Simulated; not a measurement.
This BAs structure is the end of a relaxation. The cell was found from a structure generator's guess, not taken from experiment.

These are results of DFT PBE, scalar-relativistic, plane waves, PAW, not measurements. Cutoff 420 eV, Γ-centred mesh, Gaussian smearing, no spin polarisation.

```yaml
crystal:
  lattice:
    - [0.00000, 2.30699, 2.30699]
    - [2.30699, 0.00000, 2.30699]
    - [2.30699, 2.30699, 0.00000]
  atoms:
    - { symbol: B, position: [0.50000, 0.50000, 0.50000] }
    - { symbol: As, position: [0.00000, 0.00000, 0.00000] }
```

Energies over the elements count from the elements' standard structures at the same level, with no fitted energy shifts.

Question: What space group does it have?

Answer: Fm-3m (No. 225), the rock salt type. Conventional cell: a = 4.614 Å. B has 6 As at 2.31 Å; As has 6 B at 2.31 Å.

Question: What is its formation energy per atom?

Answer: +0.87 eV/atom. A positive value: parting into the elements would lower its energy.

Question: Is it a metal?

Answer: Yes, bands cross the Fermi level on the 20×20×20 mesh.

Question: From what recipe could a structure generator have reached it?

Answer: One such recipe: species swapped into a database cell of WN (Fm-3m, No. 225). Other recipes can lead to the same cell.

The last run used a 20×20×20 mesh for its 2-atom cell and Gaussian smearing of 0.10 eV. The reference form of As is held partly by dispersion forces, which this level lacks. A structure relaxed within its symmetry needn't be a true minimum. Another cell of BAs relaxed alike, in F-43m (a cell as deposited in COD), lies 0.90 eV/atom lower, so this cell isn't the stable form at this level.

Wall time of the runs with 2 atoms in the input, where recorded: PBE single point, 2.8 s; PBE cell relaxation (3 runs), 11 to 63 s each. They ran on one thread of Intel Xeon at 2.5 GHz (Skylake/Cascade Lake). Launch command: `dft run input.yaml --threads 1 --pin off --max-ram 2560MiB --backend cpu --events-out ev --progress --plain --runs-dir out`. This isn't a like-for-like benchmark. The hosts were shared, and the program was a development build.
